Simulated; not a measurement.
Density of states of MnHg (Pm-3m, a = 3.324 Å, b = 3.324 Å, c = 3.324 Å, α = 90.00°, β = 90.00°, γ = 90.00°), in states per eV and primitive cell, averaged over bins of 0.4 eV. Theory: DFT PBE, scalar-relativistic, plane waves, PAW.

Settings: cutoff 420 eV, Γ-centred mesh 12×12×12 on the computed 2-atom cell, Gaussian smearing of 0.10 eV; collinear spin from starting moments 4.3 0 μB.

The cell is relaxed at this level. The states (both spins) are summed by tetrahedra on a 18×18×18 mesh at the self-consistent density. Energies are bin centres; the table starts no lower than −8 eV and ends at 6 eV, or lower where the solved bands end.

It is a metal at this level.

```csv
E − E_F (eV),total,Mn 3d down,Mn 3d up,Hg 5d down,Hg 5d up,Hg 6s up,Mn 4s up,Hg 6s down
-7.85,7.89,0.06,0.12,3.71,3.42,0.15,0.09,0.18
-7.45,8.40,0.06,0.14,4.01,4.00,0.06,0.02,0.05
-7.05,4.93,0.03,0.05,2.46,2.16,0.08,0.03,0.08
-6.65,1.66,0.01,0.02,0.69,0.71,0.07,0.04,0.07
-6.25,0.42,0.01,0.02,0.06,0.07,0.08,0.05,0.09
-5.85,0.46,0.01,0.03,0.05,0.06,0.10,0.05,0.10
-5.45,0.57,0.01,0.05,0.06,0.07,0.14,0.05,0.13
-5.05,0.77,0.02,0.10,0.07,0.09,0.21,0.03,0.19
-4.65,0.67,0.03,0.16,0.04,0.05,0.15,0.02,0.17
-4.25,0.48,0.04,0.13,0.02,0.02,0.05,0.04,0.13
-3.85,0.46,0.04,0.13,0.02,0.02,0.02,0.06,0.11
-3.45,1.18,0.04,0.76,0.01,0.04,0.02,0.11,0.07
-3.05,3.38,0.03,2.88,0.01,0.12,0.02,0.09,0.04
-2.65,3.46,0.04,3.07,0.01,0.06,0.02,0.03,0.03
-2.25,3.93,0.05,3.49,0.01,0.11,0.03,0.02,0.03
-1.85,0.70,0.09,0.24,0.01,0.02,0.03,0.02,0.03
-1.45,1.28,0.32,0.31,0.02,0.01,0.04,0.11,0.03
-1.05,1.06,0.29,0.20,0.01,0.01,0.05,0.10,0.02
-0.65,1.00,0.35,0.13,0.01,0.01,0.06,0.08,0.02
-0.25,1.07,0.49,0.09,0.01,0.01,0.07,0.07,0.01
0.15,1.75,1.25,0.06,0.02,0.01,0.08,0.06,0.01
0.55,2.35,1.92,0.04,0.02,0.00,0.05,0.05,0.01
0.95,2.08,1.65,0.04,0.03,0.00,0.06,0.05,0.01
1.35,3.10,2.62,0.03,0.05,0.00,0.07,0.06,0.02
1.75,0.91,0.47,0.03,0.01,0.01,0.08,0.08,0.03
2.15,1.71,1.08,0.03,0.01,0.00,0.07,0.08,0.06
2.55,0.98,0.34,0.02,0.00,0.00,0.07,0.07,0.05
2.95,0.79,0.18,0.01,0.00,0.00,0.05,0.08,0.06
3.35,0.85,0.19,0.01,0.00,0.01,0.04,0.09,0.09
3.75,0.91,0.16,0.01,0.00,0.00,0.03,0.08,0.09
4.15,0.80,0.09,0.01,0.00,0.00,0.02,0.07,0.06
```

The columns after the total are the main Löwdin projections on the occupied valence shells of the potentials; 1 other is left out. The rest of the total lies in those, in shells that are empty in the free atom, which aren't projected, and between the atoms.

Spin-orbit coupling is left out, which matters for the bands of heavy elements. Only parallel moments were tried here.

Only this magnetic start was tried.

Cost: 1 run of about 1.1 core-minutes, on Intel Xeon Processor @ 2.50GHz (Skylake/Cascade Lake) (shared hosts).